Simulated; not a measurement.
A plane-wave DFT run (scalar-relativistic PAW potentials unless the input names others): input and command.

```yaml
crystal:
  lattice:
    - [3.802, 0.0, 0.0]
    - [0.0, 3.802, 0.0]
    - [0.0, 0.0, 4.836]
  atoms:
    - { symbol: Sn, position: [0.0, 0.5, 0.2311844236] }
    - { symbol: Sn, position: [0.5, 0.0, 0.7541844236] }
    - { symbol: O, position: [0.0, 0.0, 0.054280397] }
    - { symbol: O, position: [0.5, 0.5, 0.054280397] }
basis:
  ecutwfc: 420
kpoints:
  mp_grid: { grid: [12, 12, 10] }
hamiltonian:
  xc: gga
  dispersion: d3bj
scf:
  occupations: { method: gaussian, width: 0.15 }
  max_iter: 75
output:
  forces: true
  eigenvalues: true
  stress: true
```

```bash
dft run input.yaml --threads 2 --pin off --max-ram 5120MiB --backend cpu --events-out ev --progress --plain --runs-dir out
```

**Question.** What will the program do with this input?

**Answer.** The program refuses it, because of an unknown functional (hamiltonian.xc: "pbe" → "gga"). With the sound run's settings it is accepted.

Abridged log:
```
Error: YAML parse error: error: line 16 column 7: hamiltonian.xc: unknown variant `gga`, expected one of `lda`, `lda-pw`, `pw92`, `pbe`, `pbesol`, `rpbe`, `revpbe`, `blyp`, `pbe0`, `revpbe0`, `b3lyp`, `b3lyp5`, `hse06`, `wpbeh`, `hiss`, `lc_wpbe`, `cam_b3lyp`, `hf`, `r2scan`, `r2scanh`, `r2scan0`, `r2scan50`
  --> <input>:16:7
   |
14 |   mp_grid: { grid: [12, 12, 10] }
15 | hamiltonian:
16 |   xc: gga
   |       ^ hamiltonian.xc: unknown variant `gga`, expected one of `lda`, `lda-pw`, `pw92`, `pbe`, `pbesol`, `rpbe`, `revpbe`, `blyp`, `pbe0`, `revpbe0`, `b3lyp`, `b3lyp5`, `hse06`, `wpbeh`, `hiss`, `lc_wpbe`, `cam_b3lyp`, `hf`, `r2scan`, `r2scanh`, `r2scan0`, `r2scan50`
17 |   dispersion: d3bj
18 | scf:
   |
```